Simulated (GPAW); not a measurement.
Runs of GPAW 26.7.0 on CoO. It takes space group Fm-3m (No. 225, cubic). The conventional cell has a = 4.263 Å, b = 4.263 Å, c = 4.263 Å, α = 90.00°, β = 90.00°, γ = 90.00°. Co (site symmetry m-3m) is surrounded by 6 O at 2.13 Å. Around O (site symmetry m-3m) lie 6 Co at 2.13 Å. 

```csv
task,level,potentials or basis,U,cell,k mesh,cutoff (eV),smearing,optimizer,fmax,max steps,convergence,older calculator (legacy_gpaw),grid spacing,gap on the mesh (eV),pressure (GPa),moment (μB)
relaxation of cell and atoms,revPBE+D4,"the program's PAW data sets (release 1.2.1) made for this functional, pw",-,relaxed,11 × 11 × 11,800,fermi-dirac 0.05 eV,BFGS,0.02 eV/Å,40,density=1e-05 forces=0.0001,-,-,none,0.0,2.91
relaxation of cell and atoms,PBEsol+D3(BJ),"PAW data sets generated in the run's folder for this functional, pw",-,relaxed,11 × 11 × 11,800,fermi-dirac 0.05 eV,FIRE,0.05 eV/Å,40,density=1e-05 forces=0.0001,-,-,none,-0.5,2.94
single point,PBE,"GPAW PAW data sets (gpaw-data 1.2.1), pw",-,as given,11 × 11 × 11,800,gaussian 0.028 eV,-,-,-,-,-,-,none,-1.1,2.98
single point,PBE,"GPAW PAW data sets (gpaw-data 1.2.1), pw",-,as given,11 × 11 × 11,800,gaussian 0.02 eV,-,-,-,-,-,-,none,-1.1,2.99
ts,RPBE+TS,"the program's PAW data sets (release 1.2.1) made for this functional, lcao:dzp",-,as given,11 × 11 × 11,-,fermi-dirac 0.05 eV,-,-,-,-,yes,0.16 Å,none,-,2.96
band structure,PBEsol+U,"PAW data sets generated in the run's folder for this functional, pw",Co d U = 1 eV,as given,11 × 11 × 11,800,fermi-dirac 0.05 eV,-,-,-,-,-,-,-,(a),(b)
band structure,BLYP,"PAW data sets generated in the run's folder for this functional, pw",-,as given,11 × 11 × 11,800,fermi-dirac 0.05 eV,-,-,-,-,-,-,-,5.3,2.82
```

Alike in all rows: spin collinear, ferromagnetic start.

Task: Fill in the values left out.

Result: (a) -9.1; (b) 3.00.

Caveats: a cell with one magnetic atom can't hold antiferromagnetic order, which such compounds often take; semilocal functionals often make such compounds metallic where correlation or magnetic order opens a gap, which also shifts bond lengths (some runs); pairwise dispersion overbinds metals, which lowers pressure and volume (some runs); each step starts from the last one's moments, so a moment once lost doesn't come back (some runs); the real-space grid changes only in steps as the cell moves (some runs); the real-space grid adds noise to forces (some runs); the basis of atomic orbitals isn't converged, which shifts pressures, moduli and gaps (some runs).

A k mesh can miss the band edges.

A gap of «none» marks a metal or a gap under the smearing width.

Not every run made on this cell is shown here.

Timing: 7 timed runs behind this (inputs of 2 atoms) needed 18 s to 5.9 min of wall time each (median 53 s), on one thread of various AMD EPYC, Arm Neoverse and Intel Xeon processors. Of these: PBE single point (2 runs), 18 to 34 s each; PBEsol+U band structure, 35 s; BLYP band structure, 53 s; revPBE+D4 cell relaxation, 85 s; PBEsol+D3(BJ) cell relaxation, 5.9 min. The times give a sense of scale, and aren't a controlled comparison. The hosts were shared with other jobs.
